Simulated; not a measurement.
**MgTi under changes of volume**

One of the cells (19.480 Å³/atom); the others are scaled copies at fixed shape and fractional positions:

```
Ti Mg
1.0
     5.24795    0.00000    0.00000
     0.00000    4.90238    0.00000
     0.00000    0.00000    6.05732
Ti Mg
4 4
Direct
  0.91536 0.75000 0.37430
  0.41536 0.75000 0.12570
  0.58464 0.25000 0.87430
  0.08464 0.25000 0.62570
  0.91626 0.75000 0.87481
  0.41625 0.75000 0.62519
  0.58374 0.25000 0.37481
  0.08374 0.25000 0.12519
```

The cell comes from a database or a generator and needn't be the stable form of this composition.

```yaml
Program: an electronic-structure code
Functional: PBE
Potentials_or_basis: built-in PAW
Cutoff: "420 eV (not typed: the program's choice for these potentials)"
k_mesh: 5 × 6 × 5
Occupations: fermi-dirac, width 0.05 eV
Spin: no spin polarisation
```

```tsv
volume (Å³/atom)	energy over the lowest point (meV/atom)	pressure (GPa)	largest force (eV/Å)
18.311	11.01	4.0	0.522
18.701	?	?	?
19.090	0.04	0.8	0.465
19.480	0.00	-0.6	0.438
19.870	3.16	-1.8	0.413
20.259	9.21	-3.0	0.388
20.649	17.90	-4.0	0.365
```

**Question.** What does the run at 18.701 Å³/atom give?

**Answer.** Energy over the lowest point 3.59 meV/atom; pressure 2.3 GPa; largest force 0.493 eV/Å.

Worked out: A Birch-Murnaghan fit of order 3 (a polynomial in V^(-2/3)) to the other rows has its minimum at 19.29 Å³/atom with B0 = V·E''(V) = 68 GPa and B' = 3.8 at fixed shape and positions, which overstates the stiffness. It gives 3.58 meV/atom at 18.701 Å³/atom, against the run's 3.59, and -dE/dV = 2.2 GPa, against 2.3.

Energies are extrapolated to zero smearing.

Cost: 7 timed runs behind this (PBE single point; inputs of 8 atoms) took 4.3 to 6.7 s of wall time each (median 4.8 s), on 4 threads of Arm Neoverse V1. Launch command: `dft run input.yaml --threads 4 --pin off --max-ram 10240MiB --backend cpu --events-out ev --progress --plain --runs-dir out`. The hosts were shared, and the program was a development build.
